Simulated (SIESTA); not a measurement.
# TaRu in SIESTA: the effect of basis

TaRu:

```
CELL_PARAMETERS angstrom
3.18700 0.00000 0.00000
0.00000 3.18700 0.00000
0.00000 0.00000 3.18700
ATOMIC_POSITIONS crystal
Ta 0.50000 0.50000 0.50000
Ru 0.00000 0.00000 0.00000
```

Alike in all runs:

* Program: SIESTA 5.4.2
* Task: band structure
* Functional: PBEsol
* Potentials or basis: PseudoDojo 0.4 standard (PBEsol files)
* Grid cutoff: 800 Ry
* Energy shift: 0.003 Ry
* k mesh: 8 × 8 × 8
* Occupations: fermi-dirac, width 0.05 eV
* Spin: no spin polarisation

**Question.** One run gave: pressure -5.2 GPa. Which basis did it use?
A. DZ
B. DZP
C. SZP
D. TZP
E. TZDP

**Answer.** C.

```tsv
basis	pressure (GPa)
SZ	-15.4
SZP	-5.2
DZ	-11.4
DZP	-9.4
TZP	-9.5
TZDP	-9.3
```

Caveats: short orbitals over semicore shells can move pressures by several GPa; the basis of atomic orbitals isn't converged, which shifts pressures, moduli and gaps; the basis has no polarisation orbitals (some runs).

Timing: 6 timed runs behind this (PBEsol band structure; inputs of 2 atoms) took 27 s to 3.2 min of wall time each (median 86 s), on one thread of Arm Neoverse V1. Launch command of the longest: `siesta < TaRu.fdf > TaRu.out 2>&1`. The hosts were shared with other jobs, which can slow a run.
